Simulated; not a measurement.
# Convergence of SrTe

```
Sr Te
1.0
     0.00000    3.35584    3.35584
     3.35584    0.00000    3.35584
     3.35584    3.35584    0.00000
Sr Te
1 1
Direct
  0.00000 0.00000 0.00000
  0.50000 0.50000 0.50000
```

Atoms are numbered in the order listed.

The cell is the one relaxed in the Materials Project (mp-1958), not relaxed further here; entries there can be hypothetical.

Spin–orbit coupling is left out, though it moves levels of the heavy atoms by tenths of an eV or more.

Computed with DFT, PBE, all-electron LAPW, scalar-relativistic.

Numerical set-up: a Γ-centred 7×7×7 k mesh, Fermi–Dirac smearing of 0.01 eV, basis error target 0.5 meV/atom, no spin polarisation. One setting is then changed at a time.

```json
{"basis error target (meV/atom)": "0.5 (base)", "free energy less the base's (meV/atom)": "0.0", "P (GPa)": "0.10", "gap on the mesh (eV)": "1.828", "cutoff chosen (eV)": "151"}
{"basis error target (meV/atom)": "3", "free energy less the base's (meV/atom)": "?", "P (GPa)": "0.11", "gap on the mesh (eV)": "1.828", "cutoff chosen (eV)": "120"}
{"basis error target (meV/atom)": "10", "free energy less the base's (meV/atom)": "2.9", "P (GPa)": "0.13", "gap on the mesh (eV)": "1.828", "cutoff chosen (eV)": "100"}
{"basis error target (meV/atom)": "30", "free energy less the base's (meV/atom)": "?", "P (GPa)": "0.17", "gap on the mesh (eV)": "1.829", "cutoff chosen (eV)": "83"}
{"basis error target (meV/atom)": "0.1", "free energy less the base's (meV/atom)": "-0.1", "P (GPa)": "0.10", "gap on the mesh (eV)": "1.828", "cutoff chosen (eV)": "182"}
```

Question: Give the missing entry: row "30", column "free energy less the base's (meV/atom)".

Answer: 9.0.

Question: Give the missing entry: row "3", column "free energy less the base's (meV/atom)".

Answer: 0.8.

Time and hardware: 5 timed runs behind this (inputs of 2 atoms) took 2.5 to 15 s of wall time each (median 3.2 s), on one thread (processor not recorded). The program was a development build.
